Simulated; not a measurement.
Runs of the program on CO2. It takes space group Cmce (No. 64, orthorhombic). Conventional cell: a = 5.272 Å, b = 4.775 Å, c = 6.587 Å, α = 90.00°, β = 90.00°, γ = 90.00°. Around O (site symmetry m) lie 1 C at 1.17 Å. C (site symmetry 2/m) has 2 O at 1.17 Å as nearest neighbours. The cell comes from a database or a generator and needn't be the stable form of this composition.

| task | level | cutoff (eV) | basis error allowed | gap on the mesh (eV) | pressure (GPa) | largest force (eV/Å) |
| --- | --- | --- | --- | --- | --- | --- |
| band structure | r2SCAN | 800 | 0.002 eV/atom | 7.25 | -1.8 | 0.77 |
| single point | PBEsol | 873 | 0.001 eV/atom | 6.55 | 1.0 | 0.04 |
| band structure | PBEsol | 801 | 0.002 eV/atom | 6.55 | 1.0 | 0.04 |
| band structure | LDA | 804 | 0.002 eV/atom | 6.33 | (b) | (a) |

Alike in all rows: potentials or basis all-electron LAPW, scalar-relativistic; no spin polarisation; cell as given; k mesh 8 × 8 × 4; smearing fermi-dirac 0.05 eV.

Estimate the missing entries.

(a) 0.51; (b) -2.6.

A k mesh can miss the band edges.

Not every run made on this cell is shown here.

Wall time of the runs with 6 atoms in the input: LDA band structure, 35 s; PBEsol band structure, 36 s; r2SCAN band structure, 37 s; PBEsol single point, 71 s. They ran on 4 threads of Arm Neoverse V1 or Intel Xeon 6975P-C (Granite Rapids). Each time covers all that its run computed. The hosts were shared, and the program was a development build.
